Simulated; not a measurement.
## Relaxing Rb2Te

Computed with DFT PBEsol, scalar-relativistic, plane waves, PAW. Run with 420 eV cutoff, 6×6×4 k-mesh, Gaussian smearing of 0.02 eV, no spin polarisation.

What was changed: uniaxial strain along c, with a, b and atoms relaxed: -3.0 %.

Command:

```bash
dft run input.yaml --threads 1 --pin off --max-ram 1331MiB --backend cpu --events-out ev --progress --plain --runs-dir out
```

Input:

```yaml
crystal:
  lattice:
    - [4.2444985027, 4.2444985027, 0.0]
    - [-4.2444985027, 4.2444985027, 0.0]
    - [0.0, 0.0, 8.173029375]
  atoms:
    - { symbol: Rb, position: [0.0, 0.5, 0.75] }
    - { symbol: Rb, position: [0.5, 0.0, 0.75] }
    - { symbol: Rb, position: [0.5, 0.0, 0.25] }
    - { symbol: Rb, position: [0.0, 0.5, 0.25] }
    - { symbol: Te, position: [0.0, 0.0, 0.0] }
    - { symbol: Te, position: [0.5, 0.5, 0.5] }
basis:
  ecutwfc: 420
kpoints:
  mp_grid: { grid: [6, 6, 4] }
hamiltonian:
  xc: pbesol
scf:
  occupations: { method: gaussian, width: 0.02 }
output:
  forces: true
  stress: true
  eigenvalues: true
relax:
  adjacent_minimum: "off"
  f_tol: 0.008
  max_steps: 40
  cell: { stress_tol: 0.015, fix: [c, angles] }
```

F is the free energy. Steps run on the plane waves of an earlier cell, but the last one, and at times one on the way, on a freshly chosen basis, so a repeated geometry can differ a little in energy. The held parts of the cell keep their stress, so P needn't end at zero.

Steps:

```
step F − F(1) (eV) largest force component (eV/Å) V (Å³/atom) P (GPa)
   1         0.0000                           0.000       49.081     0.23
   2        -0.0002                           0.000       49.180     0.20
   3        -0.0003                           0.000       49.306     0.16
   4        -0.0003                           0.000       49.306     0.16
```

Relaxed structure:

```yaml
crystal:
  lattice:
    - [4.25421, 4.25421, 0.00000]
    - [-4.25421, 4.25421, 0.00000]
    - [0.00000, 0.00000, 8.17303]
  atoms:
    - { symbol: Rb, position: [0.00000, 0.50000, 0.75000] }
    - { symbol: Rb, position: [0.50000, 0.00000, 0.75000] }
    - { symbol: Rb, position: [0.50000, 0.00000, 0.25000] }
    - { symbol: Rb, position: [0.00000, 0.50000, 0.25000] }
    - { symbol: Te, position: [0.00000, 0.00000, 0.00000] }
    - { symbol: Te, position: [0.50000, 0.50000, 0.50000] }
```

The structure is tetragonal, space group I4/mmm (No. 139). The conventional cell has a = 6.016 Å, b = 6.016 Å, c = 8.173 Å, α = 90.00°, β = 90.00°, γ = 90.00°. Rb (site symmetry -4m2) has 4 Te at 3.64 Å and 2 Rb at 4.09 Å as nearest neighbours. Te (site symmetry 4/mmm) has 8 Rb at 3.64 Å as nearest neighbours.

The run converged. The run took roughly 60 core-seconds.